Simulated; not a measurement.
The system is MgSe.

```
Se Mg
1.0
     0.00000    2.96893    2.96893
     2.96893    0.00000    2.96893
     2.96893    2.96893    0.00000
Se Mg
1 1
Direct
  0.75000 0.75000 0.75000
  0.00000 0.00000 0.00000
```

The cell comes from a database or a generator and needn't be the stable form of this composition.

Base run:

```yaml
Program: an electronic-structure code
Functional: PBE
Potentials_or_basis: all-electron LAPW, scalar-relativistic
Cutoff: 226 eV (chosen from the basis error)
Basis_error_allowed: 0.001 eV/atom
k_mesh: 8 × 8 × 8
Occupations: gaussian, width 0.02 eV
Spin: no spin polarisation
```

Its results: band gap on the k mesh 2.66 eV, direct; pressure 1.4 GPa.

Question: The run is repeated on the same cell with these changes: functional from PBE to RPBE; occupations from gaussian, width 0.02 eV to gaussian, width 0.1 eV. What comes out?

Answer: Band gap on the k mesh 2.87 eV, direct; pressure 2.9 GPa.

Wall times with 2 atoms in the input: PBE single point, 8.2 s; RPBE single point, 9 s. They ran on one thread of Intel Xeon at 2.7 GHz. Each time covers all that its run computed. The hosts were shared, and the program was a development build.
